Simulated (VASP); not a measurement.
# TiO₂: 2 changes to a working input (optical spectrum of independent particles)

TiO₂, I4_1/amd (no. 141), 6 atoms in the cell. PBEsol, independent-particle dielectric function; PAW potentials Ti_sv_GW, O_GW (PBE set).

This input works:

INCAR.step1:
```
SYSTEM = TiO2
EDIFF = 1E-7
ENCUT = 460
GGA = PS
ISMEAR = 0
KPAR = 4
LASPH = .TRUE.
LCHARG = .TRUE.
LWAVE = .FALSE.
PREC = Accurate
SIGMA = 0.02
```

INCAR.step2:
```
SYSTEM = TiO2
ALGO = Normal
CSHIFT = 0.1
EDIFF = 1E-6
ENCUT = 460
GGA = PS
ICHARG = 11
ISMEAR = 0
KPAR = 4
LASPH = .TRUE.
LCHARG = .FALSE.
LOPTICS = .TRUE.
LWAVE = .FALSE.
NBANDS = 54
NEDOS = 2000
PREC = Accurate
SIGMA = 0.05
```

KPOINTS.step1:
```
k-points
0
Gamma
  10 10 10
```

KPOINTS.step2:
```
Automatic mesh
0
Gamma
  10 10 10
  0 0 0
```

POSCAR:
```
TiO2
1.0
   -1.8921000000      1.8921000000      4.7573000000
    1.8921000000     -1.8921000000      4.7573000000
    1.8921000000      1.8921000000     -4.7573000000
Ti O
2 4
Direct
    0.7500000000      0.2500000000      0.5000000000
    0.0000000000      0.0000000000      0.0000000000
    0.7919000000      0.7919000000      0.0000000000
    0.5419000000      0.0419000000      0.5000000000
    0.9581000000      0.4581000000      0.5000000000
    0.2081000000      0.2081000000      0.0000000000
```

Commands (each step's output is kept before the next begins):
```
cat potpaw_PBE.64/Ti_sv_GW/POTCAR potpaw_PBE.64/O_GW/POTCAR > POTCAR
cp INCAR.step1 INCAR
cp KPOINTS.step1 KPOINTS
mpirun -np 4 vasp_std > vasp.out
cp INCAR.step2 INCAR
cp KPOINTS.step2 KPOINTS
mpirun -np 4 vasp_std > vasp.out
```

Change A:

```
(step 2)
- CSHIFT = 0.1
+ CSHIFT = 1.5
```

Change B:

```
(step 2)
- NBANDS = 54
+ NBANDS = 25
```

How does each of the changed runs end?

## Answer

- A: The run ends normally, but its results are wrong: ε at zero frequency, electronic 6.298 in place of 6.784; spectrum (imaginary part of ε) off by up to 55 % of the largest value. Complex shift far too wide.
- B: The run ends normally, but its results are wrong: ε at zero frequency, electronic 2.045 in place of 6.784; spectrum (imaginary part of ε) off by up to 85 % of the largest value. Too few bands.

CSHIFT broadens the dielectric function.
Transitions to the missing empty bands are left out.

The working inputs serve as the yardstick here. Their own meshes and cutoffs needn't be converged.

Timing: 4 timed runs behind this (inputs of 6 atoms) needed 1.7 to 43 min of wall time each, on 4 MPI ranks of Intel Xeon 6975P-C (Granite Rapids). Among them: PBEsol relaxation, 43 min. The hosts were shared, so the times are rough.
